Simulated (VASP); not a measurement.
Runs of VASP 6.6.1 on TaSe2. The structure is trigonal, space group P-3m1 (No. 164). The conventional cell has a = 3.510 Å, b = 3.510 Å, c = 6.600 Å, α = 90.00°, β = 90.00°, γ = 120.00°. Ta (site symmetry -3m) is surrounded by 6 Se at 2.60 Å. Around Se (site symmetry 3m) lie 3 Ta at 2.60 Å. The cell is a database's computed one.

```csv
task,level,cell,cutoff (eV),smearing,gap on the mesh (eV),pressure (GPa),relaxed volume (Å³/atom),largest force (eV/Å)
relaxation of cell and atoms,PBE+TS,relaxed,600,fermi-dirac 0.05 eV,none,0.0,21.22,-
relaxation of cell and atoms,PBE+rVV10,relaxed,600,fermi-dirac 0.05 eV,none,0.0,22.17,0.01
relaxation of cell and atoms,PBEsol+D3,relaxed,600,fermi-dirac 0.05 eV,none,0.0,20.29,-
relaxation of cell and atoms,PBE+D3,relaxed,600,fermi-dirac 0.05 eV,none,0.0,21.84,0.01
relaxation of cell and atoms,PBE+D3(BJ),relaxed,600,fermi-dirac 0.05 eV,none,0.0,(b),0.01
relaxation of cell and atoms,PBE+D4,relaxed,600,fermi-dirac 0.05 eV,none,0.0,21.44,-
single point,PBE,as given,520,gaussian 0.028 eV,none,(a),-,0.34
relaxation of cell and atoms,PBEsol+D3(BJ),relaxed,600,fermi-dirac 0.05 eV,none,0.0,19.68,-
```

Alike in all rows: potentials or basis VASP PAW PBE potentials, release 64 (Ta_pv, Se); no spin polarisation; k mesh 9 × 9 × 4.

Task: Fill in the values left out.

Result: (a) 1.4; (b) 20.98.

Caveats: the PAW data sets were made with another functional, which shifts forces and pressure a little (some runs); atom-pairwise D2, TS and ULG terms overbind metals (some runs); this functional lacks dispersion, which binds the layers, so the pressure and a relaxed spacing across them are unreliable (some runs); the volume moved by over 15 % at a fixed basis, so the end points are rough (some runs).

A k mesh can miss the band edges, and the runs leave out spin-orbit coupling on Se, Ta.

A gap of «none» marks a metal or a gap under the smearing width.

Timing: 8 timed runs behind this (inputs of 3 atoms) needed 52 s to 19 min of wall time each (median 9.5 min), on one MPI rank of Intel Xeon Platinum 8375C (Ice Lake). Among them: PBE single point, 52 s; PBE+D4 cell relaxation, 6 min; PBE+D3 cell relaxation, 7.4 min; PBE+D3(BJ) cell relaxation, 8.3 min; PBEsol+D3 cell relaxation, 11 min; PBEsol+D3(BJ) cell relaxation, 12 min. Launch command: `mpirun -np 1 vasp_std > vasp.out`. Each time covers all that its run computed. The hosts were shared with other jobs, which can slow a run.
